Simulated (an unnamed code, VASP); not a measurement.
**One calculation of CoSi, two programs**

File INCAR:

```
SYSTEM = CoSi
  ALGO = Fast
  EDIFF = 1E-7
  EDIFFG = -0.02
  ENCUT = 600
  GGA = PE
  IBRION = 2
  ISIF = 3
  ISMEAR = 0
  IVDW = 12
  LASPH = .True.
  LCHARG = .False.
  LREAL = .False.
  LWAVE = .False.
  NELM = 100
  NSW = 70
  PREC = Accurate
  SIGMA = 0.1
```

Contents of KPOINTS:

```
k-points
0
Gamma
  8 8 8
  0 0 0
```

The input POSCAR:

```
CoSi
1.0
    4.4289187383      0.0000000000      0.0000000000
    0.0000000000      4.4289187383      0.0000000000
    0.0000000000      0.0000000000      4.4289187383
Co Si
4 4
Direct
    0.8545667775      0.6454332225      0.3545667775
    0.6454332225      0.3545667775      0.8545667775
    0.3545667775      0.8545667775      0.6454332225
    0.1454332225      0.1454332225      0.1454332225
    0.1567025104      0.3432974896      0.6567025104
    0.3432974896      0.6567025104      0.1567025104
    0.6567025104      0.1567025104      0.3432974896
    0.8432974896      0.8432974896      0.8432974896
```

Input for the unnamed code:

```yaml
crystal:
  lattice:
    - [4.4289187383, 0.0, 0.0]
    - [0.0, 4.4289187383, 0.0]
    - [0.0, 0.0, 4.4289187383]
  atoms:
    - { symbol: Co, position: [0.8545667775, 0.6454332225, 0.3545667775] }
    - { symbol: Co, position: [0.6454332225, 0.3545667775, 0.8545667775] }
    - { symbol: Co, position: [0.3545667775, 0.8545667775, 0.6454332225] }
    - { symbol: Co, position: [0.1454332225, 0.1454332225, 0.1454332225] }
    - { symbol: Si, position: [0.1567025104, 0.3432974896, 0.6567025104] }
    - { symbol: Si, position: [0.3432974896, 0.6567025104, 0.1567025104] }
    - { symbol: Si, position: [0.6567025104, 0.1567025104, 0.3432974896] }
    - { symbol: Si, position: [0.8432974896, 0.8432974896, 0.8432974896] }
basis:
  ecutwfc: 420
kpoints:
  mp_grid: { grid: [8, 8, 8] }
hamiltonian:
  xc: pbe
  dispersion: d3bj
scf:
  occupations: { method: gaussian, width: 0.1 }
output:
  forces: true
  stress: true
  eigenvalues: true
relax:
  adjacent_minimum: "off"
  f_tol: 0.02
  max_steps: 50
  cell: { stress_tol: 0.1 }
```

The cell is a database's computed one.

Alike in both runs: task relaxation of cell and atoms; functional PBE; dispersion D3(BJ); k mesh 8 × 8 × 8; occupations gaussian, width 0.1 eV; no spin polarisation.

```csv
,VASP,unnamed code
version,VASP 6.6.1,unnamed code
potentials or method,"VASP PAW PBE potentials, release 64 (Co, Si)","scalar-relativistic, plane waves, PAW"
plane-wave cutoff (eV),600,420
valence electrons in the cell,52,84
```

|  | VASP | unnamed code | unnamed code less VASP |
| --- | --- | --- | --- |
| gap on the k mesh at the Fermi level, each at its own relaxed structure (eV) | none | none | - |
| relaxed volume (Å³/atom) | 10.50 | 10.51 | +0.008 |
| relaxed cell length with the largest relative difference (Å) | 4.380 | 4.381 | +0.0010 |
| energy change over the relaxation (meV/atom) | -8 | -8 | +0.3 |

A gap of «none» marks a metal or a gap that the smearing closes. The two sets of potentials don't hold the same shells in valence.

Caveats: pairwise dispersion overbinds metals, which lowers pressure and volume. Spin polarisation is off, so any magnetic state and its effect on volume and gap are missing.
